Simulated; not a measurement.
# CdTeMoO₆: Mo-95 NMR of the central transition

Cell: a measured structure from the Crystallography Open Database (COD), ions relaxed with PBE at fixed cell.

Space group P-42_1m (No. 113); a = 5.2860, c = 9.0660 Å.

```
site  Wyckoff  site symmetry       x       y       z
  Cd       2b           -4..  0.5000  0.5000  0.5000
  Te       2c           2.mm  0.0000  0.5000  0.2368
  Mo       2c           2.mm  0.5000  0.0000  0.1820
  O7       4e            ..m  0.3171  0.1829  0.0661
 O11       4e            ..m  0.7166  0.2166  0.2841
 O15       4e            ..m  0.1948  0.3052  0.3736
```

One atom of each set is listed.

The numbers come from a DFT calculation (PBE, plane waves and PAW, scalar-relativistic, 420 eV cutoff, Γ-centred 4×4×3 k-points, Fermi–Dirac smearing 0.02 eV).

Mo-95 has I = 5/2 and Q = -22.00 mb (Pyykkö 2018); at 9.4 T its Larmor frequency is ν₀ = 26.2 MHz (from the bare nuclear moment; shielding lowers the observed one by a per cent or two). Only the quadrupole interaction is simulated: positions count from each site's isotropic chemical shift, and J coupling is left out, as are shift anisotropy and dipolar coupling, which fast spinning averages.

(1) What does the Mo-95 spectrum (fast magic-angle spinning) show for each site?

## Answers

(1) 

| site | first shell | C_Q (MHz) | η | P_Q (MHz) | δ_QIS (ppm) | breadth (kHz) |
| --- | --- | --- | --- | --- | --- | --- |
| Mo | 4 O at 1.72–1.87 Å; also 2 O at 2.87 Å | 4.69 | 0.82 | 5.19 | -235 | 13.9 |

δ_QIS = −(ν_Q²/30ν₀²)[I(I+1) − 3/4](1 + η²/3) × 10⁶ ppm with ν_Q = 3|C_Q|/[2I(2I−1)]; it falls as 1/B₀² in ppm, and the breadth as 1/B₀ in kHz.

The broadest static pattern spans 46 kHz. The table holds for spinning faster than that; slower spinning leaves sidebands.

Without spin–orbit coupling (the program notes it for Mo) the gradients can shift by some per cent, and by up to a factor of two, as the program warns.

Run time: the run behind this (18 atoms in its input) took 2 min on one thread of Arm Neoverse V1. The command was `dft run input.yaml --threads 1 --pin off --max-ram 3072MiB --backend cpu --events-out ev --progress --plain --runs-dir out`. The host was shared with other jobs. The program was a development build.
